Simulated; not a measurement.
Mg₃ZnO₄: from a migration barrier to a jump rate

Level of theory: DFT PBE, scalar-relativistic, plane waves, PAW. Settings: plane waves to 420 eV, k-mesh 4×4×4 (Γ-centred), Gaussian smearing 0.05 eV. No spin polarisation.

In a supercell of 16 sites an atom of Mg jumps into a neighbouring Mg vacancy, a = 3.02 Å from site to site in the perfect crystal, with a cell charge of -2 (uniform background, no finite-size correction). The half-way point, relaxed in its symmetry, lies 0.843 eV above the relaxed vacancy. Take it as the barrier; the order of the saddle wasn't checked, and the cell is small.

**Question.** With an assumed attempt frequency of 10¹³ s⁻¹, how often does the jump happen, and how fast does the vacancy diffuse?

**Answer.** Transition-state theory gives Γ = ν exp(−E/k_BT), and one such jump direction contributes Γa²/6 to the vacancy's diffusion coefficient averaged over directions:

```csv
T (K),E/k_BT,Γ (1/s),Γa²/6 (cm²/s)
300,32.6,6.8 × 10^-2,1.0 × 10^-17
600,16.3,8.2 × 10^5,1.3 × 10^-10
1000,9.8,5.6 × 10^8,8.5 × 10^-8
1500,6.5,1.5 × 10^10,2.2 × 10^-6
```

The rate reaches one jump a second at T = E/(k_B ln 10¹³) = 327 K. The number of equivalent jumps multiplies D if they link up through the crystal; a hop between two sites alone gives no long-range diffusion, which then waits on a higher barrier. In either case the atoms' own diffusion carries the vacancy concentration and a correlation factor besides. Rows above the melting point are formal, and so are rows where E/k_BT falls under about 3, since the theory needs rare jumps.

**Question.** How much does an error of 0.1 eV in the barrier matter?

**Answer.** It multiplies the rate by exp(0.1 eV/k_BT): 48 at 300 K and 3.2 at 1000 K, more than the usual doubt about ν at low temperature.

Cost: 2 runs of about 6 core-minutes in all, on Arm Neoverse V1 (shared hosts).